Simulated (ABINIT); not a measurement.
# ZrS: band structure with PBE

Crystal: ZrS.

```
Zr S
1.0
     0.00000    2.62500    2.62500
     2.62500    0.00000    2.62500
     2.62500    2.62500    0.00000
Zr S
1 1
Direct
  0.00000 0.00000 0.00000
  0.50000 0.50000 0.50000
```

```yaml
Program: ABINIT 10.8.3 (patched build)
Task: band structure
Functional: PBE
Potentials_or_basis: JTH PAW PBE v2.0
Cutoff: 544 eV
k_mesh: 9 × 9 × 9
Occupations: fermi-dirac, width 0.05 eV
Spin: no spin polarisation
Fine-grid_cutoff: 1088.46 eV
Exchange_and_correlation_inside_the_PAW_spheres: full angular mesh (pawxcdev 0, this build's default; the released program takes 1)
```

| Item | Value |
| --- | --- |
| Pressure | -1.9 GPa |
| Band gap on the k mesh | none (metal or under the smearing width) |
| Valence electrons inside the program's atomic spheres | Zr 9.06; S 3.68 |

Levels at the corners of the path, in eV from the Fermi level:
| point | band 5 | band 6 | band 7 | band 8 | band 9 | band 10 | band 11 | band 12 | band 13 | band 14 |
| --- | --- | --- | --- | --- | --- | --- | --- | --- | --- | --- |
| Γ | -15.82 | -3.51 | -3.51 | -3.51 | -1.30 | -1.30 | -1.30 | -0.62 | -0.62 | 1.89 |
| X | -14.98 | -6.22 | -4.44 | -4.44 | -3.37 | 0.55 | 2.39 | 2.39 | 2.85 | 3.30 |
| W | -14.68 | -6.08 | -5.88 | -5.88 | 0.08 | 0.08 | 1.82 | 2.38 | 2.41 | 7.65 |
| K | -14.71 | -6.27 | -6.09 | -5.26 | -1.41 | 1.81 | 2.01 | 2.46 | 2.56 | 5.14 |
| Γ | -15.82 | -3.51 | -3.51 | -3.51 | -1.30 | -1.30 | -1.30 | -0.62 | -0.62 | 1.89 |
| L | -14.29 | -7.97 | -5.93 | -5.93 | 1.51 | 1.51 | 1.82 | 1.96 | 5.62 | 5.62 |
| U | -14.71 | -6.27 | -6.09 | -5.26 | -1.41 | 1.81 | 2.01 | 2.46 | 2.56 | 5.14 |
| W | -14.68 | -6.08 | -5.88 | -5.88 | 0.08 | 0.08 | 1.82 | 2.38 | 2.41 | 7.65 |
| L | -14.29 | -7.97 | -5.93 | -5.93 | 1.51 | 1.51 | 1.82 | 1.96 | 5.62 | 5.62 |
| K | -14.71 | -6.27 | -6.09 | -5.26 | -1.41 | 1.81 | 2.01 | 2.46 | 2.56 | 5.14 |

Run time: 60 s on 1 thread of Arm Neoverse V1 (shared host), peak memory 0.14 GiB.
